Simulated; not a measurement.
**Sr₄Cl₆O — coordination and Cl-37 quadrupole coupling**

Cell: a Materials Project structure (computed, not necessarily an observed phase).

```cif
data_Sr4Cl6O
_symmetry_space_group_name_H-M 'P6_3mc'
_symmetry_Int_Tables_number 186
_cell_length_a 9.5017
_cell_length_b 9.5017
_cell_length_c 7.2381
_cell_angle_alpha 90.000
_cell_angle_beta 90.000
_cell_angle_gamma 120.000
loop_
_atom_site_label
_atom_site_type_symbol
_atom_site_symmetry_multiplicity
_atom_site_Wyckoff_symbol
_atom_site_fract_x
_atom_site_fract_y
_atom_site_fract_z
Sr1 Sr 6 c 0.3934 0.1967 0.3951
Sr7 Sr 2 b 0.6667 0.3333 0.8262
Cl9 Cl 6 c 0.7181 0.8591 0.2858
Cl13 Cl 6 c 0.4663 0.9326 0.6075
O O 2 b 0.3333 0.6667 0.9998
```

One atom of each set is listed.

Computed with an electronic-structure code: DFT, r2SCAN, plane waves and PAW, scalar-relativistic, 500 eV cutoff, Γ-centred 3×3×3 k-points, Fermi–Dirac smearing 0.02 eV.

Q(Cl-37) = -63.93 mb.

Question: Rank these Cl sites by |C_Q|, smallest first.
A. Cl9: 4 Sr at 2.97–3.18 Å
B. Cl13: 6 Sr at 2.99–3.66 Å

Answer: A (1.64 MHz, η = 0.49), B (2.66 MHz, η = 0.10).

Like point charges on the first shell alone (each adding as 1/d³) would put Cl9 above Cl13: the covalent part of each bond and the atoms beyond the first shell count as well.

Without spin–orbit coupling (the program notes it for Sr) the gradients can shift by some per cent, and by up to a factor of two, as the program warns.

Time and hardware: the run behind this (22 atoms in its input) took 69 s (wall time) on one thread of AMD EPYC 9R14 (Zen 4). Launch command: `dft run input.yaml --threads 1 --pin off --max-ram 2560MiB --backend cpu --events-out ev --progress --plain --runs-dir out`. The host was shared, so the time is rough. The program was a development build.
